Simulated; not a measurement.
Crystal: LaNiC2.

```
La Ni C
1.0
     3.99680    0.00000    0.00000
     0.00000    2.26940    3.05973
     0.00000   -2.26940    3.05973
La Ni C
1 1 2
Direct
  0.00000 0.00054 0.00054
  0.50000 0.61158 0.61158
  0.50000 0.15180 0.45108
  0.50000 0.45108 0.15180
```

The cell is a database's computed one.

Base run:

```yaml
Program: an electronic-structure code
Functional: PBEsol
Potentials_or_basis: built-in PAW
Cutoff: "420 eV (not typed: the program's choice for these potentials)"
k_mesh: 7 × 7 × 7
Occupations: fermi-dirac, width 0.05 eV
Spin: collinear spin, ferromagnetic start
Starting_moments: "[0.0, 1.0, 0.0, 0.0] μB"
```

Its results: band gap on the k mesh none (metal or under the smearing width); pressure -3.7 GPa; net moment 0.00 μB per cell; largest force 0.235 eV/Å.

Question: The run is repeated on the same cell with these changes: functional from PBEsol to PBE; k mesh from 7 × 7 × 7 to 5 × 5 × 5. What comes out?

Answer: Band gap on the k mesh none (metal or under the smearing width); pressure 1.7 GPa; net moment 0.00 μB per cell; largest force 0.143 eV/Å.

Several settings changed at once, so the effect can't be laid on one alone.

Caveats: the starting moments weren't kept; spin-orbit coupling is left out, which moves the levels of the heavy elements (some runs); the PAW data sets come from PBE, with cores solved anew for the run's functional, which leaves a small shift of forces and pressure (some runs).

Wall time of the runs with 4 atoms in the input: PBE single point, 9.9 s; PBEsol band structure, 33 s. They ran on 2 threads of Arm Neoverse V1. Launch command: `dft run input.yaml --threads 2 --pin off --max-ram 5120MiB --backend cpu --events-out ev --progress --plain --runs-dir out`. Each time covers all that its run computed. The hosts were shared, and the program was a development build.
